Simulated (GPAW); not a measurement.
Crystal: Bi.

```
Bi
1.0
    -1.98143    1.98143    1.98143
     1.98143   -1.98143    1.98143
     1.98143    1.98143   -1.98143
Bi
1
Direct
  0.00000 0.00000 0.00000
```

This isn't the form of Bi at room conditions, which is rhombohedral.

```yaml
Program: GPAW 26.7.0
Task: relaxation of cell and atoms
Functional: PBEsol
Potentials_or_basis: PAW data sets generated in the run's folder for this functional
Cutoff: 600 eV
Basis: pw
k_mesh: 9 × 9 × 9
Occupations: fermi-dirac, width 0.05 eV
Spin: no spin polarisation
```

At the start: pressure -2.1 GPa; volume 31.12 Å³/atom.

Q: Where does the relaxation end?

A: Over 3 steps the energy falls by 7.2 meV/atom and the volume is 29.95 Å³/atom (-3.8 %); space group Im-3m (No. 229, to 0.05 Å).

Step by step:
| step | energy change (eV) | largest force (eV/Å) | pressure (GPa) | volume (Å³) |
| --- | --- | --- | --- | --- |
| 1 | 0.0000 | 0.0000 | -2.08 | 31.12 |
| 2 | -0.0053 | 0.0000 | -1.16 | 30.58 |
| 3 | -0.0072 | 0.0000 | 0.04 | 29.95 |

Final structure:
```xyz
1
Lattice="-1.9563 1.9563 1.9563 1.9563 -1.9563 1.9563 1.9563 1.9563 -1.9563" Properties=species:S:1:pos:R:3 pbc="T T T"
Bi    0.0000    0.0000    0.0000
```

Caveat: the real-space grid changes only in steps as the cell moves.

Time and hardware: the PBEsol cell relaxation behind this took 27 s of wall time on one thread of Arm Neoverse V1. The host was shared with other jobs, which can slow a run.
